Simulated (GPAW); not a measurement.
Here is a GPAW 26.7.0 calculation.

Contents of run.py:

```python
from ase.dft.bandgap import bandgap
from ase.io import write
from ase.spacegroup import crystal
from ase.units import GPa
from gpaw import GPAW, PW

# Mo 1a
# Sr 1b
# O 3d
atoms = crystal(['Mo', 'Sr', 'O'],
                basis=[[0.0, 0.0, 0.0],
                       [0.5, 0.5, 0.5],
                       [0.0, 0.0, 0.5]],
                spacegroup=221, setting=1,  # Pm-3m
                cellpar=[4.080579, 4.080579, 4.080579, 90.0, 90.0, 90.0],
                primitive_cell=True)

calc = GPAW(mode=PW(800),
            xc='MGGA_X_R2SCAN+MGGA_C_R2SCAN',
            kpts={'size': (5, 5, 5), 'gamma': True},
            occupations={'name': 'fermi-dirac', 'width': 0.05},
            setups={'Mo': ':d,2.0'},
            nbands=37,
            convergence={'density': 1e-05, 'energy': 1e-05},
            maxiter=150,
            txt='gpaw.txt')
atoms.calc = calc
energy = atoms.get_potential_energy()
forces = atoms.get_forces()
stress = atoms.get_stress()
calc.write('gs.gpw')
write('result.traj', atoms)
print(f'Energy: {energy:.6f} eV')
print('Forces (eV/A):')
print(forces.round(4))
print('Stress (GPa):', (stress / GPa).round(3))
print('Fermi level:', round(calc.get_fermi_level(), 4), 'eV')
print(f'Gap: {bandgap(calc)[0]:.4f} eV, direct: {bandgap(calc, direct=True)[0]:.4f} eV')

path = atoms.cell.bandpath('GXMGRX,MR', npoints=80, eps=1e-4)
bs_calc = calc.fixed_density(kpts=path, symmetry='off', nbands=54,
                             convergence={'bands': 'CBM+6.0', 'eigenstates': 1e-6}, txt='bands.txt')
bs = bs_calc.band_structure()
bs.write('bs.json')
print(f'Gap on the path: {bandgap(bs_calc)[0]:.4f} eV')
```

Potentials or basis: GPAW PAW data sets (gpaw-data 1.2.1), pw.

Launch:

```sh
$ OMP_NUM_THREADS=1 python run.py
```

What does it give for the pressure?

-12.9 GPa.

What does it give for the band gap along the path?

None (metal or under the smearing width).

Levels at the corners of the path, in eV from the Fermi level:
| point | band 16 | band 17 | band 18 | band 19 | band 20 | band 21 | band 22 | band 23 | band 24 | band 25 |
| --- | --- | --- | --- | --- | --- | --- | --- | --- | --- | --- |
| Γ | -4.10 | -4.10 | -3.56 | -3.56 | -3.56 | -1.54 | -1.54 | -1.54 | 2.17 | 2.17 |
| X | -5.43 | -5.26 | -4.69 | -3.82 | -3.82 | -1.40 | 0.78 | 0.78 | 2.18 | 4.52 |
| M | -5.81 | -4.62 | -4.51 | -4.51 | -3.12 | 0.80 | 0.80 | 1.52 | 3.22 | 5.15 |
| Γ | -4.10 | -4.10 | -3.56 | -3.56 | -3.56 | -1.54 | -1.54 | -1.54 | 2.17 | 2.17 |
| R | -6.85 | -6.85 | -3.05 | -3.05 | -3.05 | 1.73 | 1.73 | 1.73 | 4.20 | 4.20 |
| X | -5.43 | -5.26 | -4.69 | -3.82 | -3.82 | -1.40 | 0.78 | 0.78 | 2.18 | 4.52 |
| M | -5.81 | -4.62 | -4.51 | -4.51 | -3.12 | 0.80 | 0.80 | 1.52 | 3.22 | 5.15 |
| R | -6.85 | -6.85 | -3.05 | -3.05 | -3.05 | 1.73 | 1.73 | 1.73 | 4.20 | 4.20 |

Caveat: the PAW data sets were made with another functional, which shifts forces and pressure a little; U without spin polarisation on a metal has little footing.

Timing: the r2SCAN+U band structure behind this (5 atoms in its input) took 5.7 min on one thread of AMD EPYC 7B13 (Zen 3). The host was shared with other jobs.
